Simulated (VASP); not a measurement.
Runs of VASP 6.6.1 on GeSe. The typed cell holds 2 atoms: a = 3.972 Å, b = 3.972 Å, c = 3.972 Å, α = 60.00°, β = 60.00°, γ = 60.00°. The cell comes from a database or a generator and needn't be the stable form of this composition.

```tsv
task	level	potentials or basis	spin	fixed moment (μB)	cell	k mesh	smearing	k mesh for the DOS	occupations for the DOS	mesh quality	gap on the mesh (eV)	pressure (GPa)	moment (μB)
single point	PBE	VASP PAW PBE potentials, release 64 (Se, Ge_d)	off	-	volume scaled by 1.04	8 × 8 × 8	fermi-dirac 0.05 eV	-	-	not flagged	0.01	-0.8	-
single point	PBEsol	VASP PAW PBE potentials, release 64 (Se, Ge_d)	off	-	P1, 22.15 Å³/atom	5 × 5 × 5	fermi-dirac 0.05 eV	-	-	not flagged	1.02	-1.7	-
single point	LDA	VASP PAW LDA potentials, release 64 (Se, Ge_d)	collinear, typed start	-	Fm-3m, 22.15 Å³/atom	8 × 8 × 8	fermi-dirac 0.05 eV	-	-	not flagged	0.17	-3.3	0.00
single point	PBE	VASP PAW PBE potentials, release 64 (Se, Ge_d)	off	-	volume scaled by 1.02	8 × 8 × 8	fermi-dirac 0.05 eV	-	-	not flagged	(c)	(a)	-
single point	RPBE+D3(BJ)	VASP PAW PBE potentials, release 64 (Se, Ge_d)	collinear, typed start	1.0	atoms moved at random, drawn with an rms of 0.15 Å	6 × 6 × 6	fermi-dirac 0.1 eV	-	-	not flagged	-	(b)	1.00
density of states	PBE+D4	VASP PAW PBE potentials, release 64 (Se, Ge_d)	collinear, typed start	-	volume scaled by 1.25	8 × 8 × 8	gaussian 0.05 eV	12 × 12 × 12	tetrahedron	not flagged	-	-	0.00
single point	PBE	VASP PAW PBE potentials, release 64 (Se, Ge_d)	off	-	Fm-3m, 22.15 Å³/atom	4 × 4 × 4	fermi-dirac 0.03 eV	-	-	coarse	0.13	0.2	-
single point	PBE	VASP PAW PBE potentials, release 64 (Se, Ge_d)	off	-	Fm-3m, 22.15 Å³/atom	5 × 5 × 5	fermi-dirac 0.03 eV	-	-	not flagged	-	1.5	-
```

Alike in all rows: cutoff (eV) 520.

**Question.** Estimate the missing entries.

**Answer.** (a) 0.3; (b) -11.0; (c) 0.07.

Caveats: some runs use coarse meshes; the PAW data sets were made with another functional, which shifts forces and pressure a little (some runs); an odd mesh through Γ misses points on the zone boundary, where band edges often lie (some runs); the total moment is fixed, so each spin has its own Fermi level (some runs).

A k mesh can miss the band edges, and the runs leave out spin-orbit coupling on Ge, Se.

Cost: 8 timed runs behind this (inputs of 2 atoms) took 5.6 s to 1.8 min of wall time each (median 26 s), on one MPI rank of various Intel Xeon processors. Among them: PBE single point (4 runs), 5.6 to 16 s each; LDA single point, 35 s; PBEsol single point, 50 s; RPBE+D3(BJ) single point, 1.8 min. Launch command: `mpirun -np 1 vasp_std > vasp.out`. Each time covers all that its run computed. The hosts were shared, so the times are rough.
